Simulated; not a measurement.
All numbers below come from DFT PBE, scalar-relativistic, plane waves, PAW. All cells share a 420 eV cutoff and Γ-centred k meshes spaced at most about 0.3 Å⁻¹ (about 0.25 or finer for metals, 2π included). Collinear spin in cells that started with moments and kept them past the coarse steps, no spin elsewhere.

Temperature and zero-point effects are left out. Lower structures may exist.

**Question.** Order these relaxed structures of Sc₂In by energy, lowest first, with the energy over the lowest of them.
A.

```cif
data_structure
_symmetry_space_group_name_H-M 'P4mm'
_symmetry_Int_Tables_number 99
_cell_length_a 3.1612
_cell_length_b 3.1612
_cell_length_c 7.7215
_cell_angle_alpha 90.000
_cell_angle_beta 90.000
_cell_angle_gamma 90.000
_cell_volume 77.16
loop_
_atom_site_label
_atom_site_type_symbol
_atom_site_symmetry_multiplicity
_atom_site_Wyckoff_symbol
_atom_site_fract_x
_atom_site_fract_y
_atom_site_fract_z
_atom_site_occupancy
Sc1 Sc 1 b 0.50000 0.50000 0.85695 1
Sc2 Sc 1 a 0.00000 0.00000 0.55544 1
In1 In 1 a 0.00000 0.00000 0.16344 1
```

B.

```cif
data_structure
_symmetry_space_group_name_H-M 'Fd-3m:1'
_symmetry_Int_Tables_number 227
_cell_length_a 8.3647
_cell_length_b 8.3647
_cell_length_c 8.3647
_cell_angle_alpha 90.000
_cell_angle_beta 90.000
_cell_angle_gamma 90.000
_cell_volume 585.27
loop_
_atom_site_label
_atom_site_type_symbol
_atom_site_symmetry_multiplicity
_atom_site_Wyckoff_symbol
_atom_site_fract_x
_atom_site_fract_y
_atom_site_fract_z
_atom_site_occupancy
Sc1 Sc 16 d 0.12500 0.62500 0.12500 1
In1 In 8 a 0.50000 0.00000 0.50000 1
```

C.

```cif
data_structure
_symmetry_space_group_name_H-M 'P6_3/mmc'
_symmetry_Int_Tables_number 194
_cell_length_a 5.0590
_cell_length_b 5.0590
_cell_length_c 6.2938
_cell_angle_alpha 90.000
_cell_angle_beta 90.000
_cell_angle_gamma 120.000
_cell_volume 139.50
loop_
_atom_site_label
_atom_site_type_symbol
_atom_site_symmetry_multiplicity
_atom_site_Wyckoff_symbol
_atom_site_fract_x
_atom_site_fract_y
_atom_site_fract_z
_atom_site_occupancy
Sc1 Sc 2 a 0.00000 0.00000 0.00000 1
Sc2 Sc 2 d 0.33333 0.66667 0.75000 1
In1 In 2 c 0.33333 0.66667 0.25000 1
```

**Answer.** C (0 meV/atom), A (411 meV/atom), B (438 meV/atom). Forms: C Ni2In type, P6_3/mmc, no spin; A P4mm, moments up to 0.3 μB; B cubic Laves (C15) type, Fd-3m, no spin. Counting all near atoms (those within 1.25 times the shortest distance at each site; a plus sign parts nearer from farther groups; a slash parts the counts of unlike sites): C has Sc 11/14, In 11; A has Sc 9/12, In 9; B has Sc 6+6, In 16.

A magnetic state wasn't ruled out in cells without spin, among them P6_3/mmc. Another magnetic order may lie lower. The P6_3/mmc cell at 23.3 Å³/atom was relaxed from a Materials Project cell. With atoms moved at random, P6_3/mmc came back. Other cells relaxed within their symmetry can be saddle points. Some types were kept out of the candidates beforehand, so the set may lack a known form.

Time and hardware: 3 of the runs behind this (PBE cell relaxation; inputs of 3 to 6 atoms) needed 13 s to 7.7 min of wall time each, on one thread of Intel Xeon 6975P-C (Granite Rapids). Launch command: `dft run input.yaml --threads 1 --pin off --max-ram 2560MiB --backend cpu --events-out ev --progress --plain --runs-dir out`. The hosts were shared, and the program was a development build.
